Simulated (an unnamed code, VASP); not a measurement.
**Two plane-wave programs on HgSe**

```xyz
2
Lattice="0.0000 2.9046 2.9046 2.9046 0.0000 2.9046 2.9046 2.9046 0.0000" Properties=species:S:1:pos:R:3 pbc="T T T"
Hg    0.0000    0.0000    0.0000
Se    2.9046    2.9046    2.9046
```

Measurements of this composition are mostly on another form, of space group No. 216.

Alike in both runs: task single point; functional r2SCAN; k mesh 14 × 14 × 14; occupations gaussian, width 0.15 eV; no spin polarisation.

```csv
,VASP,unnamed code
version,VASP 6.6.1,unnamed code
potentials or method,"VASP PAW PBE potentials, release 64 (Hg, Se)","scalar-relativistic, plane waves, PAW"
plane-wave cutoff (eV),520,500
valence electrons in the cell,18,36
```

```csv
,VASP,unnamed code,unnamed code less VASP
gap on the k mesh at the Fermi level (eV),none,none,-
pressure (GPa),-1.9,-2.2,-0.31
```

A gap of «none» marks a metal or a gap that the smearing closes. The two sets of potentials don't hold the same shells in valence.

Caveats: the PAW data sets were made with another functional, which shifts forces and pressure a little (VASP). Spin-orbit coupling is left out, which matters for the levels of Hg.

Time and hardware:

- unnamed code: 9.6 s of wall time on 1 thread (processor not recorded), started by `dft run input.yaml --threads 1 --pin off --max-ram 1228MiB --backend cpu --events-out ev --progress --plain --runs-dir out`.

Each run was timed once on a host shared with other jobs, which can slow it. A run may also have computed things that aren't shown. The unnamed code was a development build. These times show the scale of the cost.
